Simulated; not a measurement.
Calculated field gradients at the nuclei for LaYO3

The cell is a computed structure from the Materials Project (it need not be an observed phase), taken as it stands.

Space group Pnma (No. 62); a = 6.1236, b = 8.6109, c = 5.9159 Å.

```
site  Wyckoff  site symmetry       x       y       z
  La       4c            .m.  0.4523  0.2500  0.9841
   Y       4a             -1  0.0000  0.0000  0.0000
  O9       8d              1  0.1930  0.0709  0.6911
 O17       4c            .m.  0.0627  0.2500  0.1327
```

One atom of each set is listed.

Computed with an electronic-structure code: DFT, PBE, plane waves and PAW, scalar-relativistic, 420 eV cutoff, Γ-centred 4×3×4 k-points, Fermi–Dirac smearing 0.02 eV.

Conventions: |V_zz| ≥ |V_yy| ≥ |V_xx|, η = (V_xx − V_yy)/V_zz, C_Q = eQV_zz/h.

¹³⁹La: I = 7/2, Q = 206.0 mb; O-17: I = 5/2, Q = -25.58 mb. Q values from Pyykkö, Mol. Phys. 116, 1328 (2018).

Q: Give the quadrupolar parameters of the distinct sites.

A: 

```csv
site,atoms,first shell,V_zz (10²¹ V/m²),η,C_Q (MHz)
La,4,6 O at 2.37–2.81 Å; also 2 O at 3.15 Å,-16.20,0.59,-80.7
Y,4,6 O at 2.26–2.32 Å,4.36,0.59,–
O9,8,"2 Y at 2.26–2.28 Å, 1 La at 2.37 Å; also 2 La at 2.81–3.15 Å",2.44,0.15,-1.51
O17,4,"2 Y at 2.32 Å, 2 La at 2.37–2.54 Å",-0.45,0.82,0.280
```

At O9 V_zz stands upright on the plane through its three neighbours (within 8°).

Y has no stable isotope with a ground-state quadrupole moment in the table, so no C_Q is given.

Without spin–orbit coupling (the program notes it for La and Y) the gradients can shift by some per cent, and by up to a factor of two, as the program warns.

Cost: the run behind this (20 atoms in its input) took 63 s of wall time on one thread of Intel Xeon Platinum 8488C (Sapphire Rapids). Launch command: `dft run input.yaml --threads 1 --pin off --max-ram 2560MiB --backend cpu --events-out ev --progress --plain --runs-dir out`. The host was shared, and the program was a development build.
